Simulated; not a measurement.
Crystal: Ba2CoWO6.

```
CELL_PARAMETERS angstrom
0.00000 4.05399 4.05399
4.05399 0.00000 4.05399
4.05399 4.05399 0.00000
ATOMIC_POSITIONS crystal
W 0.50000 0.50000 0.50000
Ba 0.75000 0.75000 0.75000
Ba 0.25000 0.25000 0.25000
Co 0.00000 0.00000 0.00000
O 0.73750 0.73750 0.26250
O 0.26250 0.26250 0.73750
O 0.73750 0.26250 0.73750
O 0.26250 0.73750 0.73750
O 0.26250 0.73750 0.26250
O 0.73750 0.26250 0.26250
```

Base run:

```yaml
Program: an electronic-structure code
Functional: PBE
Potentials_or_basis: built-in PAW
Cutoff: "420 eV (not typed: the program's choice for these potentials)"
k_mesh: 5 × 5 × 5
Occupations: fermi-dirac, width 0.05 eV
Spin: collinear spin, ferromagnetic start
Starting_moments: "[0.0, 0.0, 0.0, 3.0, 0.0, 0.0, 0.0, 0.0, 0.0, 0.0] μB"
Fixed_moment: 3 μB
```

Its results: pressure 3.4 GPa; site moments W -0.01; Ba -0.00; Co +2.53; O +0.07 μB; largest force 0.617 eV/Å.

Task: The run is repeated on the same cell with these changes: fixed moment from 3 μB to 2.5 μB; moments at the start from [0.0, 0.0, 0.0, 3.0, 0.0, 0.0, 0.0, 0.0, to [0.0, 0.0, 0.0, 2.5, 0.0, 0.0, 0.0, 0.0,. What comes out?

Result: Pressure 2.8 GPa; site moments W -0.01; Ba -0.00; Co +2.20; O +0.04 μB; largest force 0.679 eV/Å.

Caveats: the total moment is fixed, so each spin has its own Fermi level; a cell with one magnetic atom can't hold antiferromagnetic order, which such compounds often take; the thresholds are loose for stress.

Cost: two timed runs behind this (PBE single point; inputs of 10 atoms) took 3.8 s of wall time each, on 4 threads of Arm Neoverse V2. Launch command: `dft run input.yaml --threads 4 --pin off --max-ram 11264MiB --backend cpu --events-out ev --progress --plain --runs-dir out`. The hosts were shared, so the times are rough. The program was a development build.
